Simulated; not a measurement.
**Gradients around a point defect in GaP with Sb replacing P**

Defect: Sb replacing P, neutral cell, 54 atoms; a supercell of GaP (zinc blende type, F-43m) built from an entry of the Crystallography Open Database (COD), with all atoms left at the host's positions.

Space group F-43m (No. 216); a = 16.3515 Å.

```csv
site,Wyckoff,site symmetry,x,y,z
Ga1,16e,.3m,0.4167,0.0833,0.4167
Ga3,24g,2.mm,0.7500,0.0833,0.7500
Ga5,48h,..m,0.7500,0.9167,0.5833
Ga14,4d,-43m,0.7500,0.7500,0.7500
Ga18,16e,.3m,0.0833,0.5833,0.9167
Sb,4a,-43m,0.5000,0.0000,0.5000
P29,48h,..m,0.6667,0.0000,0.6667
P32,16e,.3m,0.8333,0.8333,0.6667
P36,16e,.3m,0.1667,0.6667,0.8333
P42,24f,2.mm,0.0000,0.6667,0.0000
```

One atom of each set is listed; the run and its k-mesh use a cell of 54 atoms with edges of 11.56, 11.56, 11.56 Å.

Method: Kohn–Sham DFT, PBE, plane waves and PAW, scalar-relativistic, 420 eV cutoff, Γ-centred 2×2×2 k-points, Fermi–Dirac smearing 0.01 eV.

C_Q = eQV_zz/h, which is 24.18 MHz for Q = 1 b and V_zz = 10²¹ V/m²; η = (V_xx − V_yy)/V_zz.

Moments used: Q(121Sb) = -543.0 mb; Q(69Ga) = 171.0 mb. A dash for C_Q marks nuclei without such a moment.

Q: What gradients do the nuclei at and around the defect feel?

A: The run is not spin-polarised.

```tsv
site	atoms alike	distance (Å)	to the next image (Å)	V_zz (10²¹ V/m²)	η	C_Q (MHz)
Sb	1	0.00	11.56	0.00	–	0
Ga1	4	2.36	9.73	-3.54	0.00	-14.6
P29	12	3.85	7.71	-0.23	0.01	–
Ga5	12	4.52	8.06	-0.023	0.03	-0.094
P42	6	5.45	8.62	-0.018	0.81	–
Ga3	6	5.94	5.94	0.081	0.14	0.335
P32	4	6.68	6.68	-0.020	0.00	–
Ga14	1	7.08	7.08	0.00	–	0
```

The nearest sites are listed, then the nearest (where missing) and the farthest of each element: 8 of 10 sites, with |V_zz| up to 0.027 on the others.

In the pure host every site is cubic and has no gradient, so all of these come from the defect and its images; values under about 0.05 can also be numerical noise.

The impurity has 4 Ga at 2.36 Å.

The defect repeats with the cell of 54 atoms, so it feels its images. Ga3, P32 and Ga14 lie about as near to a second image as to the first, so V_zz and η there (zeros too) aren't those beside a lone defect. Without spin–orbit coupling (the program notes it for Sb) the gradients can shift by some per cent, and by up to a factor of two, as the program warns. The neighbours have not yet relaxed around the defect (largest force 2.8 eV/Å), and relaxing can change the values around it severalfold.

Cost: a run of the calculation behind this (54 atoms in its input) took 42 s of wall time on 4 threads of Arm Neoverse V1, with a peak memory of 4.8 GiB. Command: `dft run input.yaml --threads 4 --pin off --max-ram 8192MiB --backend cpu --events-out ev --progress --plain --runs-dir out`. The machine was shared, and the program was a development build.
